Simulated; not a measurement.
The geometry is COD entry 1522607, unchecked; take it as a test cell.

ZnPt3: DFT, PBE, PAW with the program's default frozen-core files, scalar-relativistic.

Command: `dft run input.yaml --threads 1 --pin off --max-ram 3072MiB --backend cpu --events-out ev --progress --plain --runs-dir out` The run took about 20 s on 1 thread of a shared machine.

```yaml
crystal:
  lattice:
    - [3.893, 0.0, 0.0]
    - [0.0, 3.893, 0.0]
    - [0.0, 0.0, 3.893]
  atoms:
    - { symbol: Zn, position: [0.0, 0.0, 0.0] }
    - { symbol: Pt, position: [0.0, 0.5, 0.5] }
    - { symbol: Pt, position: [0.5, 0.0, 0.5] }
    - { symbol: Pt, position: [0.5, 0.5, 0.0] }
kpoints:
  mp_grid: { grid: [9, 9, 9] }
  band_path:
    path:
      - [0.0, 0.0, 0.0]
      - [0.0, 0.5, 0.0]
      - [0.5, 0.5, 0.0]
      - [0.0, 0.0, 0.0]
      - [0.5, 0.5, 0.5]
      - [0.0, 0.5, 0.0]
      - [0.5, 0.5, 0.5]
      - [0.5, 0.5, 0.0]
    npoints: 8
scf:
  occupations: { method: fermi_dirac, width: 0.03 }
hamiltonian:
  xc: pbe
  pseudopotentials: { kind: paw }
output:
  forces: true
  stress: true
  eigenvalues: true
  efg: { contact_densities: true }
  populations: true
  bader: true
  dos: { projected: true, de: 0.2, e_range: [-14, 8] }
  write_density: true
  write_potential: true
  elf: true
  volumetric_format: npy
```

Output:

```
Pt: output.efg is read without spin–orbit coupling, which moves field gradients at and beside such atoms by some per cent and up to a factor of two; PAW files take it under magnetization.noncollinear and magnetization.spin_orbit
Engine: dft
Pseudopotentials: kind: paw
Pseudopotential: Zn, paw, valence charge 12, recommended cutoff 420 eV (normal)
Pseudopotential: Pt, paw, valence charge 18, recommended cutoff 420 eV (normal)
Functional definition: PBE
  parameter kappa = 0.804
  parameter beta = 0.06672455060314922
  exchange = pbe_x(kappa = kappa, mu = beta*pi^2/3)
  correlation = pbe_c(beta = beta)
Crystal: 4 atoms, lattice volume = 59.000 Å³
Basis set: ecut = 420 eV, 1189 PW (Γ), exchange–correlation on 54×54×54 points (8 copies of the dense FFT grid, shifted against one another)
Bands: 40, of which v1, the nominal top of the filled ones, is band 33 counted from 1 (32 counted from 0)
Symmetry: 48 space group operations
Space group: Pm-3m (ITA 221), of the structure as read, at distance tolerance 3.9e-5 Å
k-points: 35 of 729
Non-local potential: Zn, projectors of the file, l = 0: 2, l = 1: 2, l = 2: 3, l = 3: 1
Non-local potential: Pt, projectors of the file, l = 0: 3, l = 1: 2, l = 2: 2, l = 3: 1
PAW form: soft (Blöchl's): semilocal exchange-correlation on the pseudo side does not see the compensation charge
PAW one-centre angular grid: Zn, 590 points (default); XC on 64 Gauss nodes
PAW one-centre angular grid: Pt, 590 points (default); XC on 64 Gauss nodes
Initial density: superposition of atomic densities (neutral atoms: chi_scale 0, normalization atom), corrected by the library's trained network
Initial wavefunctions: pseudopotential atomic-orbital guess
Functional: x = pbe(κ = 0.804, μ = 0.2195149727645171), c = pbe(β = 0.06672455060314922)
SCF iter   1: F=—  HF=-40889.320134 eV  |F-HF|=—  |Δ(HF+E_count)|=         —  Δρ=3.99e-3  dr2=6.29e-3  ethr=1.77e-3  ⟨swp⟩=6.3  Hψ=5120  notcnv=0  defer=2
preconditioner: auto → Kerker (q_TF=auto, 2.780 Å⁻¹)  [metal: Δε(μ)=0.037 eV  Ē_g=9.716 eV  σ=0.030 eV  W_gap=0.30  n_scr=18 (ndim 8)  ℏωp=31.3 eV  f_vac=0.000  D(μ)=4.44/eV (n_scr^D=56)]
SCF iter   2: F=—  HF=-40889.321966 eV  |F-HF|=—  |Δ(HF+E_count)|=   1.83e-3  Δρ=2.22e-3  dr2=2.09e-3  ethr=9.52e-6  ⟨swp⟩=1.9  Hψ=2263  notcnv=0  defer=24
SCF iter   3: F=—  HF=-40889.322012 eV  |F-HF|=—  |Δ(HF+E_count)|=   4.59e-5  Δρ=3.50e-4  dr2=4.21e-5  ethr=3.16e-6  ⟨swp⟩=2.0  Hψ=1898  notcnv=0  defer=24
SCF iter   4: F=—  HF=-40889.322049 eV  |F-HF|=—  |Δ(HF+E_count)|=   3.75e-5  Δρ=2.28e-4  dr2=2.27e-5  ethr=6.37e-8  ⟨swp⟩=2.0  Hψ=2104  notcnv=0  defer=24
SCF iter   5: F=—  HF=-40889.322039 eV  |F-HF|=—  |Δ(HF+E_count)|=   1.04e-5  Δρ=6.14e-5  dr2=2.04e-6  ethr=3.44e-8  ⟨swp⟩=2.0  Hψ=1967  notcnv=0  defer=24
SCF iter   6: F=—  HF=-40889.322038 eV  |F-HF|=—  |Δ(HF+E_count)|=   1.67e-7  Δρ=2.09e-5  dr2=1.12e-7  ethr=3.08e-9  ⟨swp⟩=2.1  Hψ=1814  notcnv=0  defer=24
SCF iter   7: F=-40889.322038 eV  HF=-40889.322038 eV  |F-HF|=3.94e-9  |Δ(HF+E_count)|=   3.62e-8  Δρ=3.83e-6  dr2=8.78e-9  ethr=1.52e-10  ⟨swp⟩=10.0  Hψ=8310  notcnv=0
SCF 1 converged in 7 iterations: F = -40889.322038 eV  dr2 = 8.78e-9
  greatest PAW one-centre occupation: 1.000 electrons in one spin orbital (limit 2), on the Pt atom at site 3 (counted from 0), in its partial waves of l = 0
NSCF: frozen V_eff on 57 k-points
SCF converged after 7 iterations
Free energy (F): -40889.322038 eV
Harris-Foulkes:  -40889.322038 eV  (|F-HF|=3.94e-9)
Internal energy: -40889.308686 eV  (E = F + TS)
E sigma→0 (E₀):  -40889.315362 eV
Entropy (-TS):   -0.013352 eV (-3.338 meV/atom)
Fermi energy:    20.547572 eV
--- Per-component energies (eV) ---
  E_band       = -357.695256
  E_kinetic    = 2047.361922
  E_local      = -5984.416511  (includes V_loc(G=0)·N_el)
  E_nonlocal   = 1212.456674
  E_hartree    = 2296.470678
  E_xc         = -924.608700
  E_vxc        = -963.337929  (∫ρ·V_xc dr)
  E_paw        = -30189.945881  (= ΣΔE_a)
  E_vpaw       = -1262.696989  (= ΣTr[D̂ρ^β])
  E_aug_tail   = 0.000194  (compensation charges beyond the density's cutoff)
  E_ewald      = -9346.627063
  E_smearing   = -0.013352  (= −TS)
  E_closure    = -0.000000  (closes the sum)
  Σ components = -40889.322038   (vs F -40889.322038, Δ=0.00e0)
--- Forces (eV/Å), atoms counted from 1 ---
  atom   1  Zn    -0.00000000     0.00000000     0.00000000
  atom   2  Pt     0.00000000     0.00000000    -0.00000000
  atom   3  Pt     0.00000000    -0.00000000    -0.00000000
  atom   4  Pt     0.00000000    -0.00000000    -0.00000000
  max |Σ_I F_I| component: 2.00e-28 eV/Å
--- Stress (GPa, compression-positive) ---
        6.184225       0.000000       0.000000
        0.000000       6.184225       0.000000
        0.000000       0.000000       6.184225
  P = ⅓ Tr σ = 6.1842 GPa (61.842 kbar)
--- PAW observables at the nuclei: V_zz in 10²¹ V/m², potentials from the cell's mean, atoms counted from 1 ---
  atom   1  Zn V_zz =    +0.000000   η = 0.0000   by run symmetry: forbidden
            electrostatic potential = -3958.992769 V   contact ρ = 166603.252277 e/Å³
  atom   2  Pt V_zz =    -9.617723   η = 0.0000   by run symmetry: allowed
            electrostatic potential = -16126.016410 V   contact ρ = 12084497.145550 e/Å³
  atom   3  Pt V_zz =    -9.617723   η = 0.0000   by run symmetry: allowed
            electrostatic potential = -16126.016410 V   contact ρ = 12084497.145550 e/Å³
  atom   4  Pt V_zz =    -9.617723   η = 0.0000   by run symmetry: allowed
            electrostatic potential = -16126.016410 V   contact ρ = 12084497.145550 e/Å³
--- Band table (eV; the first three rows and the last of 35) ---
  k-point 0: bands = ["-77.7607", "-77.7235", "-77.7235", "-32.1612", "-32.1612", "-32.1612", "-31.9212", "-31.9212", "-31.9212", "-31.8150", "-31.8150", "-31.8150", "10.4258", "13.1464", "13.1464", "13.3871", "13.3871", "13.3871", "13.4677", "15.3596", "15.3596", "15.3596", "16.0282", "16.0282", "18.7467", "18.7467", "18.7467", "19.8668", "19.8668", "20.8474", "21.3305", "21.3305", "21.3305", "21.7532", "21.7532", "21.7532", "27.4710", "28.7181", "28.7181", "30.5715"]
  k-point 1: bands = ["-77.7597", "-77.7245", "-77.7235", "-32.1555", "-32.1555", "-32.1515", "-31.9228", "-31.9228", "-31.9216", "-31.8260", "-31.8193", "-31.8193", "10.5842", "13.1882", "13.2023", "13.4147", "13.4313", "13.4313", "13.5730", "15.3513", "15.4136", "15.4136", "15.9519", "16.1026", "18.5418", "18.5418", "18.6952", "19.6830", "19.8609", "20.5786", "20.5786", "20.7022", "21.0665", "21.3309", "22.6869", "22.6869", "27.4028", "28.6835", "29.1102", "30.6785"]
  k-point 2: bands = ["-77.7569", "-77.7273", "-77.7235", "-32.1399", "-32.1399", "-32.1233", "-31.9280", "-31.9280", "-31.9226", "-31.8574", "-31.8301", "-31.8301", "11.0473", "13.2904", "13.3424", "13.4877", "13.5507", "13.5507", "13.8697", "15.3279", "15.5656", "15.5656", "15.7023", "16.3349", "18.0728", "18.0728", "18.5653", "19.1325", "19.7812", "19.7812", "19.7948", "19.8174", "20.3119", "21.3320", "23.9731", "23.9731", "26.6984", "28.5933", "30.5104", "30.5104"]
  k-point 34: bands = ["-77.7366", "-77.7354", "-77.7354", "-32.2912", "-32.0925", "-32.0915", "-32.0915", "-31.8654", "-31.8654", "-31.8066", "-31.8066", "-31.8058", "13.0679", "13.1096", "13.1096", "13.2971", "13.9293", "13.9293", "14.9356", "15.0606", "15.0606", "16.8148", "16.8148", "16.9350", "18.0264", "18.4313", "18.4313", "18.9413", "18.9413", "19.2953", "19.6365", "19.6365", "20.4349", "20.8765", "21.1658", "21.1658", "25.0979", "25.7064", "25.7064", "26.3067"]
--- Löwdin populations: 4 sites ---
  site symbol       q [e]
     0     Zn     10.9810
     1     Pt     18.0840
     2     Pt     18.0840
     3     Pt     18.0840
  spilling = 0.011622 (of n_electrons = 66.000000)
--- Bader charges: 4 sites ---
  site symbol  charge [e]  shift [e]
     0     Zn      0.7570     0.0041
     1     Pt     -0.2523     0.0014
     2     Pt     -0.2523     0.0014
     3     Pt     -0.2523     0.0014
  estimated error of the sums over rays = 2.5e-4 e
```

populations.tsv:

```
# site	symbol	l	j	q
# orbitals = lowdin
# n_electrons = 66.000000
# spilling = 0.011622
0	Zn	0_4S	-	1.009690
0	Zn	2_3D	-	9.971264
1	Pt	0_5S	-	1.986393
1	Pt	0_6S	-	1.070305
1	Pt	1_5P	-	5.997799
1	Pt	2_5D	-	9.029501
2	Pt	0_5S	-	1.986393
2	Pt	0_6S	-	1.070305
2	Pt	1_5P	-	5.997799
2	Pt	2_5D	-	9.029501
3	Pt	0_5S	-	1.986393
3	Pt	0_6S	-	1.070305
3	Pt	1_5P	-	5.997799
3	Pt	2_5D	-	9.029501
```

bader_charges.tsv:

```
# site	symbol	x_ang	y_ang	z_ang	partial_charge_e	electrons	volume_ang3	relative_density_drop	shared_charge_e	partial_wave_shift_e
# quadrature_error_electrons = 2.5e-4
0	Zn	0.0000	0.0000	0.0000	0.75696	29.24304	9.81	-	0.75696	0.00411
1	Pt	0.0000	1.9465	1.9465	-0.25232	78.25232	16.40	-	-0.25232	0.00137
2	Pt	1.9465	0.0000	1.9465	-0.25232	78.25232	16.40	-	-0.25232	0.00137
3	Pt	1.9465	1.9465	0.0000	-0.25232	78.25232	16.40	-	-0.25232	0.00137
```
